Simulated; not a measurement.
Write the native input for the program that does the following.

| Item | Value |
| --- | --- |
| Task | single point |
| Functional | PBE |
| Potentials or basis | built-in PAW |
| Cutoff | 420 eV (not typed: the program's choice for these potentials) |
| k mesh | 8 × 8 × 8 |
| Occupations | gaussian, width 0.022 eV |
| Spin | no spin polarisation |

PIr2:

```
Ir P
1.0
     0.00000    2.76750    2.76750
     2.76750    0.00000    2.76750
     2.76750    2.76750    0.00000
Ir P
2 1
Direct
  0.75000 0.75000 0.75000
  0.25000 0.25000 0.25000
  0.00000 0.00000 0.00000
```

These files were run (other wordings do the same):

input.yaml

```yaml
crystal:
  lattice:
    - [0.0, 2.7675, 2.7675]
    - [2.7675, 0.0, 2.7675]
    - [2.7675, 2.7675, 0.0]
  atoms:
    - { symbol: Ir, position: [0.75, 0.75, 0.75] }
    - { symbol: Ir, position: [0.25, 0.25, 0.25] }
    - { symbol: P, position: [0.0, 0.0, 0.0] }
hamiltonian:
  xc: pbe
  pseudopotentials: { kind: paw }
kpoints:
  mp_grid: { grid: [8, 8, 8] }
scf:
  occupations: { method: gaussian, width: 0.022 }
output:
  forces: true
  stress: true
  eigenvalues: true
  write_density: true
  write_potential: true
  elf: true
  volumetric_format: npy
```

Potentials or basis: built-in PAW.

Launch:

```console
$ dft run input.yaml --threads 2 --pin off --max-ram 5632MiB --backend cpu --events-out ev --progress --plain --runs-dir out
```

Results of the run:

```yaml
Pressure: 8.2 GPa
Band_gap_on_the_k_mesh: none (metal or under the smearing width)
```

It took 1.2 s on 2 threads of Intel(R) Xeon(R) Platinum 8175M CPU @ 2.50GHz (Skylake/Cascade Lake), with other jobs on the host, peak memory 0.34 GiB.
